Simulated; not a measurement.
# Zn (Fm-3m): a series of runs

One crystal, Zn, is run at these levels: PBEsol, LDA; tasks: band structure, single point, equation of state.

Everything below comes from runs of the program. Logs are shortened: lines on timing, memory, paths and dates and some standing lists are left out, and cuts for length are marked.

## Step 1: The structure

It takes space group Fm-3m (No. 225, cubic). Conventional cell: a = 3.930 Å, b = 3.930 Å, c = 3.930 Å, α = 90.00°, β = 90.00°, γ = 90.00°. Zn (site symmetry m-3m) is surrounded by 12 Zn at 2.78 Å.

This isn't the form of Zn at room conditions, which is hcp.

## Step 2: Band structure, PBEsol

The input, input.yaml:

```yaml
crystal:
  lattice:
    - [0.0, 1.964776, 1.964776]
    - [1.964776, 0.0, 1.964776]
    - [1.964776, 1.964776, 0.0]
  atoms:
    - { symbol: Zn, position: [0.0, 0.0, 0.0] }
kpoints:
  mp_grid: { grid: [12, 12, 12] }
  band_path:
    path:
      - [0.0, 0.0, 0.0]
      - [0.5, 0.0, 0.5]
      - [0.5, 0.25, 0.75]
      - [0.375, 0.375, 0.75]
      - [0.0, 0.0, 0.0]
      - [0.5, 0.5, 0.5]
      - [0.625, 0.25, 0.625]
      - [0.5, 0.25, 0.75]
    npoints: 10
scf:
  occupations: { method: fermi_dirac, width: 0.05 }
hamiltonian:
  xc: pbesol
  pseudopotentials: { kind: all_electron, lapw: { basis_error: 0.001 } }
output:
  forces: true
  stress: true
  eigenvalues: true
```

Potentials or basis: all-electron LAPW, scalar-relativistic.

Launch:

```sh
$ dft run input.yaml --threads 1 --pin off --max-ram 3072MiB --backend cpu --events-out ev --progress --plain --runs-dir out
```

Output:

```text
Warning: RAYON_NUM_THREADS=1 ignored (pool sized by the plan → 1); use --threads N
LAPW: plane waves up to 7.931 Å⁻¹, error target 1.0e-3 eV per atom; small_component_spin mean_spin; Zn in spheres of 1.389 Å, 20 of its electrons in bands, Dirac shells [] (how accurate: hamiltonian.pseudopotentials.lapw.basis_error, Limitations)
Engine: dft, aarch64-unknown-linux-gnu
Pseudopotentials: kind: all_electron
Pseudopotential: Zn, LAPW, valence charge 20, lapw/all_electron/scalar/gaussian/Zn, Koelling and Harmon's equation, gaussian nucleus
Functional definition: PBEsol
  exchange = pbesol_x
  correlation = pbesol_c
Crystal: 1 atoms, lattice volume = 15.169 Å³
Basis set: ecut = 239.65146806603863 eV, 137 PW (Γ), exchange–correlation at level 2
Bands: 14, of which v1, the nominal top of the filled ones, is band 10 counted from 1 (9 counted from 0)
Symmetry: 48 space group operations
Space group: Fm-3m (ITA 225), of the structure as read, at distance tolerance 2.5e-5 Å
k-points: 72 of 1728
Non-local potential: Zn, projectors of the file, none
Initial density: superposition of atomic densities (chi_scale 0.1, normalization cell)
Initial wavefunctions: plane waves of lowest kinetic energy (no species holds an atomic orbital)
Functional: x = pbesol(κ = 0.804, μ = 0.12345679012345678), c = pbesol(β = 0.046)
iter 1 solved again at ethr=9.53e-5 eV; its pass at ethr=1.00e-1 eV (dr2=1.91e-2 eV) is discarded
SCF iter   1: F=—  HF=-48834.987886 eV  |F-HF|=—  |Δ(HF+E_count)|=         —  Δρ=1.54e-2  dr2=1.92e-2  ethr=9.53e-5  ⟨swp⟩=3.2  Hψ=7087  notcnv=0
preconditioner: auto → none  [metal: Δε(μ)=0.139 eV  Ē_g=16.280 eV  σ=0.050 eV  W_gap=0.46  n_scr=8 (ndim 8)  ℏωp=33.0 eV  f_vac=0.000  D(μ)=0.35/eV (n_scr^D=0)  sad-step TF]
SCF iter   2: F=—  HF=-48834.931549 eV  |F-HF|=—  |Δ(HF+E_count)|=   5.63e-2  Δρ=5.01e-3  dr2=2.63e-3  ethr=9.53e-5  ⟨swp⟩=2.3  Hψ=3199  notcnv=0
SCF iter   3: F=—  HF=-48834.865661 eV  |F-HF|=—  |Δ(HF+E_count)|=   6.59e-2  Δρ=5.23e-3  dr2=2.42e-3  ethr=1.31e-5  ⟨swp⟩=2.6  Hψ=2998  notcnv=0
iter 4 solved again at ethr=3.50e-7 eV; its pass at ethr=1.21e-5 eV (dr2=7.00e-5 eV) is discarded
SCF iter   4: F=—  HF=-48834.862865 eV  |F-HF|=—  |Δ(HF+E_count)|=   2.80e-3  Δρ=8.67e-4  dr2=7.02e-5  ethr=3.50e-7  ⟨swp⟩=2.0  Hψ=4905  notcnv=0
SCF iter   5: F=—  HF=-48834.862880 eV  |F-HF|=—  |Δ(HF+E_count)|=   1.47e-5  Δρ=2.59e-5  dr2=6.58e-8  ethr=3.50e-7  ⟨swp⟩=2.0  Hψ=2881  notcnv=0
SCF iter   6: F=—  HF=-48834.862875 eV  |F-HF|=—  |Δ(HF+E_count)|=   4.74e-6  Δρ=2.98e-6  dr2=1.00e-9  ethr=3.29e-10  ⟨swp⟩=3.0  Hψ=3263  notcnv=0
SCF iter   7: F=-48834.862875 eV  HF=-48834.862875 eV  |F-HF|=5.82e-11  |Δ(HF+E_count)|=   4.29e-8  Δρ=1.29e-7  dr2=1.15e-12  ethr=5.00e-12  ⟨swp⟩=3.0  Hψ=3212  notcnv=0
SCF 1 converged in 7 iterations: F = -48834.862875 eV  dr2 = 1.15e-12
NSCF: frozen V_eff on 71 k-points
SCF converged after 7 iterations
Free energy (F): -48834.862875 eV
Harris-Foulkes:  -48834.862875 eV  (|F-HF|=5.82e-11)
Internal energy: -48834.859536 eV  (E = F + TS)
E sigma→0 (E₀):  -48834.861206 eV
Entropy (-TS):   -0.003339 eV (-3.339 meV/atom)
Fermi energy:    13.653283 eV
--- Per-component energies (eV) ---
  E_band       = -542.952422
  E_kinetic    = 49726.885661
  E_xc         = -1911.134231
  E_electrostatic = -96650.610967  (all electrons and nuclei)
  E_smearing   = -0.003339  (= −TS)
  E_closure    = 0.000000  (closes the sum)
  E_atoms      = -48833.332136  (free atoms, spherical and without spin; not in F)
  Σ components = -48834.862875   (vs F -48834.862875, Δ=0.00e0)
  Basis errors (estimates in eV, not in F): energy 2.0e-4 per atom: plane waves 2.0e-4 (1.0e-4 summed), levels above the bands 3.7e-117, relativity 7.6e-9, radial functions 3.1e-6, core shells 1.9e-13; eigenvalues (radial functions only) 1.1e-4; not estimated: angular momenta, meshes, grids; target (lapw.basis_error) 1.0e-3; muffin-tin radii Zn 1.389 Å
--- Forces (eV/Å), atoms counted from 1 ---
  atom   1  Zn    -0.00000000     0.00000000    -0.00000000
  max |Σ_I F_I| component: 2.47e-32 eV/Å
--- Stress (GPa, compression-positive) ---
       -5.171876      -0.000000      -0.000000
       -0.000000      -5.171876      -0.000000
       -0.000000      -0.000000      -5.171876
  P = ⅓ Tr σ = -5.1719 GPa (-51.719 kbar)
--- Band table (eV; the first three rows and the last of 72) ---
  k-point 0: bands = ["-112.3924", "-66.6980", "-66.6980", "-66.6980", "3.3389", "6.1460", "6.1460", "6.1460", "6.5306", "6.5306", "31.8793", "31.8793", "31.8793", "32.2812"]
  k-point 1: bands = ["-112.3923", "-66.6994", "-66.6982", "-66.6982", "3.5479", "6.1294", "6.1694", "6.1694", "6.5243", "6.5243", "28.7908", "31.2674", "31.2674", "32.1053"]
  k-point 2: bands = ["-112.3919", "-66.7034", "-66.6988", "-66.6988", "4.1494", "6.1121", "6.2159", "6.2159", "6.5255", "6.5255", "24.7769", "30.3527", "30.3527", "31.9109"]
  k-point 71: bands = ["-112.3897", "-66.7127", "-66.7127", "-66.7067", "5.7995", "6.0447", "6.0447", "6.5530", "6.8887", "15.9440", "15.9440", "16.7825", "17.7380", "35.2271"]
```

It took 6.1 s on 1 thread of Arm Neoverse V1, shared host; peak memory 0.24 GiB.

What came out:

| Item | Value |
| --- | --- |
| Free energy | -48834.8629 eV |
| Pressure | -5.2 GPa |
| Band gap along the path | none (metal or under the smearing width) |

Levels at the corners of the path, in eV from the Fermi level:
```
point  band 6  band 7  band 8  band 9  band 10  band 11  band 12  band 13  band 14
    Γ   -7.51   -7.51   -7.51   -7.12    -7.12    18.23    18.23    18.23    18.63
    X   -8.12   -6.85   -6.76   -6.76    -0.96     1.78     8.42     8.42    12.07
    W   -7.61   -7.61   -7.10   -6.76     2.29     2.29     3.13     4.08    21.57
    K   -7.82   -7.21   -7.03   -6.86     0.80     1.60     2.70     9.94    13.44
    Γ   -7.51   -7.51   -7.51   -7.12    -7.12    18.23    18.23    18.23    18.63
    L   -7.51   -7.51   -6.84   -6.84    -2.86    -1.32    15.21    15.21    17.24
    U   -7.82   -7.21   -7.03   -6.86     0.80     1.60     2.70     9.94    13.44
    W   -7.61   -7.61   -7.10   -6.76     2.29     2.29     3.13     4.08    21.57
```

## Step 3: Single point, LDA, 14.26 Å³/atom (volume scaled by 0.94)

The input, input.yaml:

```yaml
crystal:
  lattice:
    - [0.0, 1.9246672763, 1.9246672763]
    - [1.9246672763, 0.0, 1.9246672763]
    - [1.9246672763, 1.9246672763, 0.0]
  atoms:
    - { symbol: Zn, position: [0.0, 0.0, 0.0] }
kpoints:
  mp_grid: { grid: [12, 12, 12] }
scf:
  occupations: { method: fermi_dirac, width: 0.05 }
hamiltonian:
  xc: lda
  pseudopotentials: { kind: all_electron, lapw: { basis_error: 0.001 } }
output:
  forces: true
  stress: true
  eigenvalues: true
```

Potentials or basis: all-electron LAPW, scalar-relativistic.

Launch:

```sh
$ dft run input.yaml --threads 1 --pin off --max-ram 3072MiB --backend cpu --events-out ev --progress --plain --runs-dir out
```

Wall time 5 s (1 thread of Arm Neoverse V1, shared host); peak memory 0.24 GiB.

Results (log left out):

```
Free energy            : -48800.3143 eV
Pressure               : -4.8 GPa
Band gap on the k mesh : none (metal or under the smearing width)
```

## Step 4: Single point, LDA, 14.56 Å³/atom (volume scaled by 0.96)

Edit input.yaml of step 3 so:

```diff
@@ -2,5 +2,5 @@
   lattice:
-    - [0.0, 1.9246672763, 1.9246672763]
-    - [1.9246672763, 0.0, 1.9246672763]
-    - [1.9246672763, 1.9246672763, 0.0]
+    - [0.0, 1.9382217178, 1.9382217178]
+    - [1.9382217178, 0.0, 1.9382217178]
+    - [1.9382217178, 1.9382217178, 0.0]
   atoms:
```

Launch:

```sh
$ dft run input.yaml --threads 1 --pin off --max-ram 3072MiB --backend cpu --events-out ev --progress --plain --runs-dir out
```

Run time: 4.8 s. Hardware: 1 thread of Arm Neoverse V1, shared host; peak memory 0.24 GiB.

The run converged. Its results:

```
Free energy            : -48800.3039 eV
Pressure               : -6.2 GPa
Band gap on the k mesh : none (metal or under the smearing width)
```

## Step 5: Single point, LDA, 14.87 Å³/atom (volume scaled by 0.98)

Edit input.yaml of step 4 so:

```diff
@@ -2,5 +2,5 @@
   lattice:
-    - [0.0, 1.9382217178, 1.9382217178]
-    - [1.9382217178, 0.0, 1.9382217178]
-    - [1.9382217178, 1.9382217178, 0.0]
+    - [0.0, 1.9515891866, 1.9515891866]
+    - [1.9515891866, 0.0, 1.9515891866]
+    - [1.9515891866, 1.9515891866, 0.0]
   atoms:
```

Launch:

```sh
$ dft run input.yaml --threads 1 --pin off --max-ram 3072MiB --backend cpu --events-out ev --progress --plain --runs-dir out
```

Wall time 4.7 s (1 thread of Arm Neoverse V1, shared host); peak memory 0.24 GiB.

Results (log left out):

```yaml
Free_energy: -48800.2910 eV
Pressure: -7.4 GPa
Band_gap_on_the_k_mesh: none (metal or under the smearing width)
```

## Step 6: Single point, LDA, 15.17 Å³/atom

Edit input.yaml of step 5 so:

```diff
@@ -2,5 +2,5 @@
   lattice:
-    - [0.0, 1.9515891866, 1.9515891866]
-    - [1.9515891866, 0.0, 1.9515891866]
-    - [1.9515891866, 1.9515891866, 0.0]
+    - [0.0, 1.964776, 1.964776]
+    - [1.964776, 0.0, 1.964776]
+    - [1.964776, 1.964776, 0.0]
   atoms:
```

Potentials or basis: all-electron LAPW, scalar-relativistic.

Launch:

```sh
$ dft run input.yaml --threads 1 --pin off --max-ram 3072MiB --backend cpu --events-out ev --progress --plain --runs-dir out
```

Wall time 4.7 s (1 thread of Arm Neoverse V1, shared host); peak memory 0.24 GiB.

Results (log left out):

```
Free energy            : -48800.2758 eV
Pressure               : -8.5 GPa
Band gap on the k mesh : none (metal or under the smearing width)
```

## Step 7: Single point, LDA, 15.47 Å³/atom (volume scaled by 1.02)

Edit input.yaml of step 6 so:

```diff
@@ -2,5 +2,5 @@
   lattice:
-    - [0.0, 1.964776, 1.964776]
-    - [1.964776, 0.0, 1.964776]
-    - [1.964776, 1.964776, 0.0]
+    - [0.0, 1.9777881408, 1.9777881408]
+    - [1.9777881408, 0.0, 1.9777881408]
+    - [1.9777881408, 1.9777881408, 0.0]
   atoms:
```

Launch:

```sh
$ dft run input.yaml --threads 1 --pin off --max-ram 3072MiB --backend cpu --events-out ev --progress --plain --runs-dir out
```

Run time: 4.6 s. Hardware: 1 thread of Arm Neoverse V1, shared host; peak memory 0.24 GiB.

It converged, with:

```yaml
Free_energy: -48800.2588 eV
Pressure: -9.4 GPa
Band_gap_on_the_k_mesh: none (metal or under the smearing width)
```

## Step 8: Single point, LDA, 15.78 Å³/atom (volume scaled by 1.04)

Edit input.yaml of step 7 so:

```diff
@@ -2,5 +2,5 @@
   lattice:
-    - [0.0, 1.9777881408, 1.9777881408]
-    - [1.9777881408, 0.0, 1.9777881408]
-    - [1.9777881408, 1.9777881408, 0.0]
+    - [0.0, 1.9906312808, 1.9906312808]
+    - [1.9906312808, 0.0, 1.9906312808]
+    - [1.9906312808, 1.9906312808, 0.0]
   atoms:
```

Launch:

```sh
$ dft run input.yaml --threads 1 --pin off --max-ram 3072MiB --backend cpu --events-out ev --progress --plain --runs-dir out
```

It took 4.6 s on 1 thread of Arm Neoverse V1, shared host; peak memory 0.24 GiB.

Results (log left out):

- Free energy: -48800.2402 eV
- Pressure: -10.2 GPa
- Band gap on the k mesh: none (metal or under the smearing width)

## Step 9: Single point, LDA, 16.08 Å³/atom (volume scaled by 1.06)

Edit input.yaml of step 8 so:

```diff
@@ -2,5 +2,5 @@
   lattice:
-    - [0.0, 1.9906312808, 1.9906312808]
-    - [1.9906312808, 0.0, 1.9906312808]
-    - [1.9906312808, 1.9906312808, 0.0]
+    - [0.0, 2.0033108028, 2.0033108028]
+    - [2.0033108028, 0.0, 2.0033108028]
+    - [2.0033108028, 2.0033108028, 0.0]
   atoms:
```

Potentials or basis: all-electron LAPW, scalar-relativistic.

Launch:

```sh
$ dft run input.yaml --threads 1 --pin off --max-ram 3072MiB --backend cpu --events-out ev --progress --plain --runs-dir out
```

It took 4.6 s on 1 thread of Arm Neoverse V1, shared host; peak memory 0.23 GiB.

It converged, with:

```yaml
Free_energy: -48800.2202 eV
Pressure: -10.9 GPa
Band_gap_on_the_k_mesh: none (metal or under the smearing width)
```

## Step 10: Equation of state, LDA

Potentials or basis: all-electron LAPW, scalar-relativistic.

This step only gathers the single runs of the series.

What came out:

```
Equilibrium volume : 13.49 Å³/atom (rough: see the caveat)
Bulk modulus       : 100 GPa (rough)
```

Energy against volume, from the lowest point:
```
volume (Å³/atom)  energy (meV/atom)
          14.259               0.00
          14.563              10.41
          14.866              23.34
          15.169              38.47
          15.473              55.48
          15.776              74.10
          16.080              94.08
```

Caveat: the minimum lies near or beyond the end of the volumes run.
